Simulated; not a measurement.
**Ce3Al4Si6 — coordination and ²⁷Al quadrupole coupling**

Cell: a computed structure from the Materials Project (it need not be an observed phase), taken as it stands.

Space group P-3m1 (No. 164); a = 4.1625, c = 17.6716 Å, γ = 120.00°.

```
site  Wyckoff  site symmetry       x       y       z
 Ce1       2c            3m.  0.0000  0.0000  0.8908
 Ce3       1b           -3m.  0.0000  0.0000  0.5000
 Al4       2d            3m.  0.3333  0.6667  0.2526
 Al6       2d            3m.  0.3333  0.6667  0.6404
 Si8       2d            3m.  0.3333  0.6667  0.0021
 Si9       2d            3m.  0.6667  0.3333  0.2153
Si11       2d            3m.  0.6667  0.3333  0.6025
```

One atom of each set is listed.

Method: Kohn–Sham DFT, PBE, plane waves and PAW (field gradients read without the response of the frozen cores, which leaves them typically 4 to 6 % off), scalar-relativistic, 420 eV cutoff, Γ-centred 9×9×2 k-points, Fermi–Dirac smearing 0.05 eV.

Q(²⁷Al) = 146.6 mb.

Task: Order the Al environments from the weakest to the strongest quadrupole coupling.
A. Al6: 4 Si at 2.49–2.55 Å; also 3 Al at 3.06 Å
B. Al4: 4 Si at 2.49–2.56 Å; also 3 Al at 3.06 Å

Result: B (0.018 MHz, η = 0.00), A (0.787 MHz, η = 0.00).

An axis of threefold or higher order runs through Al4 and Al6, so V_zz lies along it and η is zero.

With no gap above 0.1 eV, as in a metal, the gradients converge slowly in k; expect changes of a tenth or more on a denser mesh. Semilocal functionals can leave a metal where correlation in the d or f shell opens a gap in the real compound, and that would change the values at and beside Ce.

Timing: the run behind this (13 atoms in its input) took 11 s of wall time on one thread of AMD EPYC 9R45 (Zen 5), with a peak memory of 0.75 GiB. Launch command: `dft run input.yaml --threads 1 --pin off --max-ram 3072MiB --backend cpu --events-out ev --progress --plain --runs-dir out`. The host was shared, so the time is rough. The program was a development build.
